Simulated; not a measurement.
## Relaxing bismuth (A7 rhombohedral)

All numbers below come from DFT, LDA (PW92), plane waves (420 eV) with PAW, scalar-relativistic. The PAW files were generated under PBE, with cores re-solved for the functional.

k-point mesh 9×9×9, Fermi-Dirac smearing 0.1 eV, no spin polarisation. Cell and atoms relax.

Starting structure:

```xyz
2
Lattice="2.2732 1.3124 3.9540 -2.2732 1.3124 3.9540 0.0000 -2.6248 3.9540" Properties=species:S:1:pos:R:3 pbc="T T T"
Bi    0.0000    0.0000    2.8113
Bi    0.0000    0.0000    9.0506
```

Problem. The pressure at the start is -2.5 GPa. By how much does the volume change?

Solution. From 35.39 to 33.52 Å³ per atom, -5.3 %. The final cell has a = 4.490 Å, c = 11.517 Å (c/a = 2.565).

Problem. How much energy does the relaxation gain?

Solution. 15.9 meV per atom.

A run of the calculation behind this (2 atoms in its input) needed 15 s of wall time on 4 threads (processor not recorded). The program was a development build.
